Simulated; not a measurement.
BePd: from pressures at one cell to lattice constants

```
Be Pd
1.0
     2.81300    0.00000    0.00000
     0.00000    2.81300    0.00000
     0.00000    0.00000    2.81300
Be Pd
1 1
Direct
  0.00000 0.00000 0.00000
  0.50000 0.50000 0.50000
```

The cell is COD entry 9008808, as deposited and not checked against the literature; nothing was relaxed.

Spin polarisation is left out, and whether a magnetic state lies lower isn't shown here.

All-electron LAPW, scalar-relativistic.

Numerical set-up: a Γ-centred 12×12×12 k mesh, Fermi–Dirac smearing of 0.08 eV, basis error target 1 meV/atom, no spin polarisation.

With PBE, a Birch–Murnaghan fit over five volumes gives V0 = 11.32 Å³/atom, B0 = 172.5 GPa and B0′ = 4.59. At the listed cell (11.13 Å³/atom) the functionals give these pressures:

| functional | P (GPa) |
| --- | --- |
| PBE | 3.12 |
| LDA | -7.99 |
| PBEsol | -2.93 |
| r²SCAN | 0.06 |

**Question.** Taking the stiffness at this cell, B = B0 + B0′P = 186.8 GPa, to hold for all functionals, estimate each one's zero-pressure volume for this shape.

**Answer.** Murnaghan's form from the cell, V0 = V (1 − B0′P/B)^(−1/B0′), gives LDA 10.70, PBEsol 10.96, r²SCAN 11.13 Å³/atom, against 11.32 for PBE; in length, LDA -1.9 %, PBEsol -1.1 %, r²SCAN -0.6 % from PBE. Each functional's own stiffness differs, by 20 to 30 % at times, and the shifts of volume are uncertain by as much.

**Question.** A second PBEsol run at V/V(cell) = 0.96 gives 4.99 GPa. Use both PBEsol points to improve its estimate.

**Answer.** The mean modulus over that step is −ΔP/Δln V = 194 GPa. A Murnaghan curve with the same B0′ through both points has B0 = 190 GPa and V0 = 10.95 Å³/atom, which confirms the first estimate of 10.96.

Run times: 9 timed runs behind this (inputs of 2 atoms) needed 11 to 18 s of wall time each (median 13 s), on one thread of Arm Neoverse V1 (where recorded). Launch command: `dft run input.yaml --threads 1 --pin off --max-ram 2048MiB --backend cpu --events-out ev --progress --plain --runs-dir out`. Some hosts were shared with other jobs. The program was a development build.
